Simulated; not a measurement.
# Does relaxation matter for the field gradients of RuSe₂?

Start: an entry of the Crystallography Open Database (COD), atoms as given.

Space group Pa-3 (No. 205); a = 5.9336 Å.

```
site  Wyckoff  site symmetry       x       y       z
  Ru       4a           .-3.  0.0000  0.0000  0.0000
  Se       8c            .3.  0.3806  0.3806  0.3806
```

One atom of each set is listed.

Method: Kohn–Sham DFT, PBE, plane waves and PAW, scalar-relativistic, collinear spin, 420 eV cutoff, Γ-centred 5×5×5 k-points, Fermi–Dirac smearing 0.02 eV. Start moments as typed (μB): 2 on each Ru, none on the rest.

The largest force at the start is 0.25 eV/Å. Relaxing the ions at fixed cell moves them by 0.015 Å at most (atom 5, Se) and 0.012 Å rms.

```
site  moved (Å)              first shell before               first shell after  V_zz before (10²¹ V/m²)  η before
  Ru      0.000                  6 Se at 2.47 Å                  6 Se at 2.47 Å                    -5.71      0.00
  Se      0.015  1 Se at 2.45 Å, 3 Ru at 2.47 Å  3 Ru at 2.47 Å, 1 Se at 2.48 Å                     26.4      0.00
```

(1) How do the gradients change?

Results:

(1) 

```csv
site,V_zz after,η after,change of V_zz
Ru,-5.91,0.00,-0.20
Se,25.9,0.00,-0.47
```

The largest change of V_zz is on Se, from 26.4 to 25.9. In per cent, |V_zz| changes by +4 on Ru, -2 on Se (all sites that start above 0.5).

At this cell the principal stresses reach 5 GPa in size with PBE, which can matter for small gradients. Without spin–orbit coupling (the program notes it for Ru) the gradients can shift by some per cent, and by up to a factor of two, as the program warns. With these PAW files V_zz is typically within 2 to 3 % of all-electron values, but misses above 10 % occur on Ru. The start moments die out, and the run ends without spin.
Before: With a gap of 0.4 eV on this mesh, the gradients can still move by some per cent as the k-mesh gets denser.
After: With a gap of 0.3 eV on this mesh, the gradients can still move by some per cent as the k-mesh gets denser.

Timing: of two timed runs behind this (inputs of 12 atoms), the shorter took 65 s of wall time and the longer 2 min, on one thread of Arm Neoverse V1. Launch command: `dft run input.yaml --threads 1 --pin off --max-ram 3072MiB --backend cpu --events-out ev --progress --plain --runs-dir out`. The hosts were shared, and the program was a development build.
